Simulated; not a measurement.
# ZnO with Li replacing Zn: Gradients around a point defect

Defect: Li replacing Zn, cell charge -1, 48 atoms; a supercell of ZnO (wurtzite type, P6_3mc) built from an entry of the Crystallography Open Database (COD), with the ions relaxed around the defect (PBE).

```cif
data_structure
_symmetry_space_group_name_H-M 'P 1'
_symmetry_Int_Tables_number 1
_cell_length_a 9.7482
_cell_length_b 6.4988
_cell_length_c 10.4076
_cell_angle_alpha 90.000
_cell_angle_beta 90.000
_cell_angle_gamma 120.000
_cell_volume 571.00
loop_
_atom_site_label
_atom_site_type_symbol
_atom_site_fract_x
_atom_site_fract_y
_atom_site_fract_z
_atom_site_occupancy
Li1 Li 0.11107 0.33331 0.00087 1
Zn2 Zn 0.11132 0.33351 0.49800 1
Zn3 Zn 0.11424 0.83563 0.99817 1
Zn4 Zn 0.11229 0.83419 0.49986 1
Zn5 Zn 0.43920 0.33046 0.99908 1
Zn6 Zn 0.44327 0.33240 0.50071 1
Zn7 Zn 0.43933 0.82846 0.99876 1
Zn8 Zn 0.44323 0.83248 0.50064 1
Zn9 Zn 0.78101 0.33132 0.99957 1
Zn10 Zn 0.77832 0.33284 0.50050 1
Zn11 Zn 0.78158 0.84065 0.99956 1
Zn12 Zn 0.77831 0.83464 0.50028 1
Zn13 Zn 0.21990 0.16919 0.24558 1
Zn14 Zn 0.22040 0.16737 0.75605 1
Zn15 Zn 0.22000 0.66070 0.24545 1
Zn16 Zn 0.22029 0.66313 0.75605 1
Zn17 Zn 0.55528 0.16639 0.24958 1
Zn18 Zn 0.55523 0.16628 0.75243 1
Zn19 Zn 0.55534 0.66657 0.24939 1
Zn20 Zn 0.55589 0.66708 0.75187 1
Zn21 Zn 0.89336 0.17008 0.24598 1
Zn22 Zn 0.89187 0.16901 0.75559 1
Zn23 Zn 0.88963 0.66717 0.24902 1
Zn24 Zn 0.88966 0.66715 0.75129 1
O25 O 0.11117 0.33337 0.18910 1
O26 O 0.11134 0.33351 0.68784 1
O27 O 0.11110 0.83330 0.19100 1
O28 O 0.11165 0.83372 0.69013 1
O29 O 0.44500 0.33352 0.19128 1
O30 O 0.44394 0.33310 0.69118 1
O31 O 0.44512 0.83406 0.19102 1
O32 O 0.44377 0.83269 0.69113 1
O33 O 0.77726 0.33331 0.19165 1
O34 O 0.77779 0.33269 0.69092 1
O35 O 0.77732 0.83262 0.19162 1
O36 O 0.77827 0.83436 0.69070 1
O37 O 0.22261 0.16642 0.43894 1
O38 O 0.22026 0.16762 0.94259 1
O39 O 0.22262 0.66749 0.43884 1
O40 O 0.22035 0.66284 0.94257 1
O41 O 0.55555 0.16669 0.44126 1
O42 O 0.55602 0.16737 0.94250 1
O43 O 0.55542 0.66653 0.44111 1
O44 O 0.55670 0.66720 0.94200 1
O45 O 0.88830 0.16627 0.43918 1
O46 O 0.89120 0.16855 0.94221 1
O47 O 0.88893 0.66665 0.44082 1
O48 O 0.88828 0.66611 0.94132 1
```

Atom numbers follow the list; atoms alike are taken as one site, whose name carries the number of the first.

The defect sits at fractional position (0.1111, 0.3333, 0.0009).

All values are calculated (DFT, PBE, plane waves and PAW (field gradients read without the response of the frozen cores, which leaves them typically 4 to 6 % off), scalar-relativistic, 420 eV cutoff, Γ-centred 3×4×3 k-points, Fermi–Dirac smearing 0.01 eV, cell charge -1), not measured.

C_Q = eQV_zz/h, which is 24.18 MHz for Q = 1 b and V_zz = 10²¹ V/m²; η = (V_xx − V_yy)/V_zz.

Moments used: Q(7Li) = -40.10 mb; Q(17O) = -25.58 mb; Q(67Zn) = 122.0 mb.

Problem. What gradients do the nuclei at and around the defect feel?

Solution. The run is not spin-polarised.

```
site  atoms alike  distance (Å)  to the next image (Å)  V_zz (10²¹ V/m²)     η  C_Q (MHz)
  Li            1          0.00                   6.50             0.029  0.42     -0.028
 O38            2          1.95                   5.01             -4.79  0.07       2.96
 O46            1          1.95                   6.79             -4.84  0.00       2.99
 O25            1          1.96                   6.79             -5.10  0.03       3.16
Zn15            1          3.14                   5.60             -2.59  0.78      -7.65
Zn13            1          3.14                   5.60             -2.58  0.79      -7.62
 Zn6            1          6.13                   6.13             -0.50  0.74      -1.46
 O41            1          6.76                   6.76             -0.40  0.06      0.250
```

The nearest sites are listed, then the nearest (where missing) and the farthest of each element: 8 of 47 sites, with |V_zz| up to 2.69 on the others.

In the pure host the sites of O and Zn aren't cubic and carry a gradient already, which isn't given here, so their values aren't the defect's effect alone.

The impurity has 4 O at 1.95–1.96 Å.

The defect repeats with the cell of 48 atoms, so it feels its images. Zn6 and O41 lie about as near to a second image as to the first, so V_zz and η there (zeros too) aren't those beside a lone defect. The shape of the repeated cell lowers the symmetry of the defect's site from 3m to 1, so η and the spread among like neighbours partly reflect the cell. A uniform background compensates the cell's charge. With a gap of 0.9 eV on this mesh, small gradients can still move by 0.1 × 10²¹ V/m² or more as the k-mesh gets denser.

Run time: the run behind this (48 atoms in its input) took 6.7 min of wall time on 4 threads of Intel Xeon Platinum 8259CL (Skylake/Cascade Lake), with a peak memory of 4.9 GiB. The command was `dft run input.yaml --threads 4 --pin off --max-ram 8192MiB --backend cpu --events-out ev --progress --plain --runs-dir out`. The machine was shared, and the program was a development build.
